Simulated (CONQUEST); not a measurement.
# BP (F-43m) in CONQUEST: notebook, part 2 of 2

CONQUEST 1.3. The steps go on from the part before.

## 5. Single point, PBE (atoms moved at random, drawn with an rms of 0.05 Å)

File Conquest_input:

```
IO.Title BP
IO.Coordinates coords.dat
IO.FractionalAtomicCoords T
IO.Iprint 2
IO.Iprint_init 1
General.NumberOfSpecies 2
General.PseudopotentialType hamann
AtomMove.TypeOfRun static
AtomMove.FullStress T
Grid.GridCutoff 120
DM.SolutionMethod diagon
Diag.MPMesh T
Diag.GammaCentred T
Diag.MPMeshX 8
Diag.MPMeshY 8
Diag.MPMeshZ 6
Diag.kT 0.00183747
minE.SCTolerance 1e-6
Basis.MultisiteSF T
Multisite.LFD T
Multisite.Smear T
SC.MaxIters 100
IO.AtomChargeOutput T
%block ChemicalSpeciesLabel
1 30.970 P
2 10.810 B
%endblock
%block P
Atom.NumberOfSupports 4
Atom.MultisiteRange 8
Atom.LFDRange 8
%endblock
%block B
Atom.NumberOfSupports 4
Atom.MultisiteRange 8
Atom.LFDRange 8
%endblock
```

File coords.dat:

```
    6.0638487578     0.0000000000     0.0000000000
    0.0000000000     6.0638487578     0.0000000000
    0.0000000000     0.0000000000     8.5755771536
4
  0.4984895000   0.9995495000   0.7551005000 1 T T T
  0.9984895000   0.4995495000   0.2551005000 1 T T T
  0.4972020000   0.4906260000   0.4996730000 2 T T T
  0.9972020000   0.9906260000   0.9996730000 2 T T T
```

Potentials or basis: PseudoDojo NC PBE, DZP, multi-site functions of range 8 bohr, grid cutoff 120 Ha.

Started as:

```
$ Conquest
```

The program printed:

```text
Simulation cell dimensions:     6.0638 a0 x     6.0638 a0 x     8.5756 a0

      Atomic coordinates (a0)
         Atom         X         Y         Z  Species
            1    3.0228    6.0611    6.4754        1
            2    6.0547    3.0292    2.1876        1
            3    3.0150    2.9751    4.2850        2
            4    6.0469    6.0070    8.5728        2

         Monkhorst-Pack mesh:   8 x   8 x   6 gamma-centred
        This calculation includes non-local pseudopotentials,
         with a maximum core radius of      6.81425162

    Job title: BP
    Job to be run: static calculation

    Ground state search:
      Support functions represented with PAO basis
      Multi-site SFs used with local filter diagonalisation
      Non-spin-polarised electrons
      Solving for the K matrix using diagonalisation
      Using Fermi-Dirac smearing

    Integration grid size:     32 x   32 x   48

    Integration grid spacing:  0.189 a0 x 0.189 a0 x 0.179 a0

    Number of species:  2
    --------------------------------------------------------
    |   #  mass (au)  Charge (e)  SF Rad (a0)  NSF  Label  |
    --------------------------------------------------------
    |   1     30.970       5.000       14.725    4  P      |
    |   2     10.810       3.000       14.814    4  B      |
    --------------------------------------------------------

          PAOs are contracted to multi-site support functions
          SCF tolerance:                 0.00000100
          SCF iterations:               100

    The functional used will be GGA PBE96

           radial cut-off to be used is taken to be max PAO cut-off radius for this species:    6.725484

           greatest ang. mom. for making density from PAOs:  2

           radial cut-off to be used is taken to be max PAO cut-off radius for this species:    6.814252

           greatest ang. mom. for making density from PAOs:  2
    Minimum blocs/proc is      768. Maximum blocs/proc is      768
    set_atom_dens: In set_atomic_density, electrons :      16.000000000000
 matrix_size & matrix_size_padH =           16          16

    Screened ion int: energy:     -12.987633012318 Ha

    new_SC_potl: Starting.  Tolerance:  0.10000E-05

    PulayMixSC: Starting Pulay mixing, A_up =  0.500 A_dn =  0.500
    PulayMixSC: Spin non-polarised calculation.
          Harris-Foulkes Energy            :       -19.816383602386267 Ha
          (TS=0 as O(N) or entropic contribution is negligible)
          DFT Total Energy                 :       -19.728385381461774 Ha
          Total number of electrons        :        15.999999999999929
    PulayMixSC: Pulay iteration     1 residual:              0.10025E-01
          Harris-Foulkes Energy            :       -19.772739153296158 Ha
          (TS=0 as O(N) or entropic contribution is negligible)
          DFT Total Energy                 :       -19.769470687961899 Ha
          Total number of electrons        :        16.000008587334609
    PulayMixSC: Pulay iteration     2 residual:              0.32378E-02
          Harris-Foulkes Energy            :       -19.770538428277192 Ha
          (TS=0 as O(N) or entropic contribution is negligible)
          DFT Total Energy                 :       -19.770247308465308 Ha
          Total number of electrons        :        16.000012665419220
    PulayMixSC: Pulay iteration     3 residual:              0.12688E-02
          Harris-Foulkes Energy            :       -19.770423424880207 Ha
          (TS=0 as O(N) or entropic contribution is negligible)
          DFT Total Energy                 :       -19.770419368668684 Ha
          Total number of electrons        :        16.000015326809372
    PulayMixSC: Pulay iteration     4 residual:              0.12798E-03
          Harris-Foulkes Energy            :       -19.770419443587599 Ha
          (TS=0 as O(N) or entropic contribution is negligible)
          DFT Total Energy                 :       -19.770419361643185 Ha
          Total number of electrons        :        16.000015414666542
    PulayMixSC: Pulay iteration     5 residual:              0.10433E-04
          Harris-Foulkes Energy            :       -19.770417547488837 Ha
          (TS=0 as O(N) or entropic contribution is negligible)
          DFT Total Energy                 :       -19.770417544269847 Ha
          Total number of electrons        :        16.000015411563162
    PulayMixSC: Pulay iteration     6 residual:              0.18088E-05
          Harris-Foulkes Energy            :       -19.770417893891526 Ha
          (TS=0 as O(N) or entropic contribution is negligible)
          DFT Total Energy                 :       -19.770417893904543 Ha
          Total number of electrons        :        16.000015412673520
    PulayMixSC: Pulay iteration     7 residual:              0.83477E-07
    PulayMixSC: Reached SCF tolerance of  0.83477E-07 after      7 iterations
      | Number of electrons      =        16.000015
      |* band energy as 2Tr[K.H] =        -7.241209436287608 Ha
      |  screened ion-ion energy =       -12.987633012318152 Ha
      |  Ha correction           =        -0.376591862055650 Ha
      |  XC correction           =         0.835017101632574 Ha
      |* Harris-Foulkes energy   =       -19.770417893891526 Ha
      |* DFT total energy        =       -19.770417893904543 Ha
      |  estimated accuracy      =         0.000000000013017 Ha

    force: Forces on atoms (Ha/a0)
    force:  Atom   X              Y              Z
    force:     1  -0.0017109634  -0.0102229207  -0.0090079266
    force:     2  -0.0017109634  -0.0102229207  -0.0090079266
    force:     3   0.0016484687   0.0101743133   0.0090219441
    force:     4   0.0016484687   0.0101743133   0.0090219441

    force: Maximum force :        0.01022292(Ha/a0) on atom         2 in y direction
    force: Force Residual:        0.01371510 Ha/a0
    force: Total stress:         -5.31119934     0.00431066    -0.21135606 GPa
                             0.00435403    -2.87373192     1.26321767
                            -0.21079018     1.26386493    -3.96182824
    force: Average pressure:      4.04891983 GPa

    force: Finished force
    get_E_and_F: Change in energy during last step of electronic optimisation: -0.34640E-06

    BIBLIOGRAPHY: Please consider citing the following references in the conquest.bib file

    CONQUEST:         Bowler2002pt, Miyazaki2004, Nakata2020
    Basis:            Bowler2019, Nakata2014, Nakata2015
    DM:               Bowler:2006xr
    Pseudopotentials: Hamann2013, Bowler2019
    XC functional:    Perdew1996
```

What came out:

* Free energy: -537.9805 eV
* Pressure: 4.0 GPa
* Largest force: 0.706 eV/Å
* Band gap on the k mesh: 1.38 eV
* Mulliken charges: P +1.75; B -1.75 e

Forces on the atoms (eV/Å):
```
P   -0.088 -0.526 -0.463
P   -0.088 -0.526 -0.463
B    0.085  0.523  0.464
B    0.085  0.523  0.464
```

Caveat: Mulliken charges move with the basis; multi-site functions contract the basis, which raises the energy a little and makes forces and stress less exact; the basis of atomic orbitals isn't converged, which shifts pressures, moduli and gaps. A k mesh can miss the band edges.

## 6. Single point, PBE (atoms moved at random, drawn with an rms of 0.05 Å)

Conquest_input, as its differences from that of step 5:

```diff
@@ -29,4 +29,4 @@
 Atom.NumberOfSupports 4
-Atom.MultisiteRange 8
-Atom.LFDRange 8
+Atom.MultisiteRange 10
+Atom.LFDRange 10
 %endblock
@@ -34,4 +34,4 @@
 Atom.NumberOfSupports 4
-Atom.MultisiteRange 8
-Atom.LFDRange 8
+Atom.MultisiteRange 10
+Atom.LFDRange 10
 %endblock
```

coords.dat is that of step 5.

Potentials or basis: PseudoDojo NC PBE, DZP, multi-site functions of range 10 bohr, grid cutoff 120 Ha.

Started as:

```
$ Conquest
```

Results (log left out):

```
Free energy            : -538.0391 eV
Pressure               : 3.8 GPa
Largest force          : 0.692 eV/Å
Band gap on the k mesh : 0.92 eV
Mulliken charges       : P +0.46; B -0.46 e
```

Forces in eV/Å, atoms in the order of the input:
```
P   -0.087 -0.514 -0.454
P   -0.087 -0.514 -0.454
B    0.084  0.512  0.454
B    0.084  0.512  0.454
```

Caveat: Mulliken charges move with the basis; multi-site functions contract the basis, which raises the energy a little and makes forces and stress less exact; the basis of atomic orbitals isn't converged, which shifts pressures, moduli and gaps.

## 7. For comparison

An earlier run on the cell as given: functional PBE; potentials or basis PseudoDojo NC PBE, DZP, grid cutoff 120 Ha; k mesh 8 × 8 × 6; occupations fermi-dirac, width 0.05 eV; no spin polarisation.

- Pressure: 3.6 GPa
- Band gap on the k mesh: 1.23 eV
- Mulliken charges: P +0.12; B -0.12 e

## 8. Summary

```tsv
potentials or basis	cell	gap on the mesh (eV)	pressure (GPa)	largest force (eV/Å)
PseudoDojo NC PBE, DZP, multi-site functions of range 3 bohr, grid cutoff 120 Ha	atoms moved at random, drawn with an rms of 0.05 Å	7.16	-1.3	1.21
PseudoDojo NC PBE, DZP, multi-site functions of range 5 bohr, grid cutoff 120 Ha	atoms moved at random, drawn with an rms of 0.05 Å	3.99	-17.0	0.63
PseudoDojo NC PBE, DZP, multi-site functions of range 6.5 bohr, grid cutoff 120 Ha	atoms moved at random, drawn with an rms of 0.05 Å	0.47	2.3	0.66
PseudoDojo NC PBE, DZP, multi-site functions of range 8 bohr, grid cutoff 120 Ha	atoms moved at random, drawn with an rms of 0.05 Å	1.38	4.0	0.71
PseudoDojo NC PBE, DZP, multi-site functions of range 10 bohr, grid cutoff 120 Ha	atoms moved at random, drawn with an rms of 0.05 Å	0.92	3.8	0.69
PseudoDojo NC PBE, DZP, grid cutoff 120 Ha	as given	1.23	3.6	-
```

Alike in all rows: task single point; level PBE; no spin polarisation; k mesh 8 × 8 × 6; smearing fermi-dirac 0.05 eV.

Caveats: the basis of atomic orbitals isn't converged, which shifts pressures, moduli and gaps; multi-site functions contract the basis, which raises the energy a little and makes forces and stress less exact (some runs); the box holds several primitive cells, so bands are folded and the points are those of the box's own zone (some runs).

Absolute energies hang on the potentials; compare differences alone.
